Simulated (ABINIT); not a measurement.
Here is an ABINIT 10.8.3 (patched build) calculation.

Contents of run.abi:

```
# Pseudopotentials
pp_dirpath "./"
pseudos "Pb.GGA_PBE-JTH.xml, Hf.GGA_PBE-JTH.xml, O.GGA_PBE-JTH.xml"

# Structure
acell 4.155481 4.155481 4.155481 Angstrom
rprim
     1.0000000000     0.0000000000     0.0000000000
     0.0000000000     1.0000000000     0.0000000000
     0.0000000000     0.0000000000     1.0000000000
ntypat 3
znucl 82 72 8
natom 5
typat 1 2 3 3 3
xred
     0.0000000000     0.0000000000     0.0000000000
     0.5000000000     0.5000000000     0.5000000000
     0.5000000000     0.5000000000     0.0000000000
     0.5000000000     0.0000000000     0.5000000000
     0.0000000000     0.5000000000     0.5000000000

# Plane-wave basis
ecut 625.861884 eV
pawecutdg 45.0
pawxcdev 0

# k points
kptopt 1
ngkpt 7 7 7
nshiftk 1
shiftk 0.0 0.0 0.0

# Exchange and correlation
ixc -116133

# Bands and occupations
nband 27
occopt 3
tsmear 0.00183747

# SCF cycle
nstep 100
tolvrs 1.0e-9

# Output
iomode 3
prtwf 0
prtden 0
prteig 0
prtebands 0
enunit 2
```

Potentials or basis: JTH PAW PBE v2.0.

Command:

```console
$ abinit run.abi > log 2>&1
```

(1) Estimate the band gap on the k mesh.

(2) Estimate the pressure.

Answers

(1) 2.60 eV, indirect (least direct gap 2.75 eV).

(2) -5.5 GPa.

Caveat: the PAW data sets were made with another functional, which shifts forces and pressure a little; spin-orbit coupling is left out, which as a rule narrows the gap of such compounds by several tenths of an eV; an odd mesh through Γ misses points on the zone boundary, where band edges often lie.

Time and hardware: the PBEsol single point behind this (5 atoms in its input) took 85 s of wall time on one thread of Intel Xeon 6975P-C (Granite Rapids). The host was shared with other jobs.
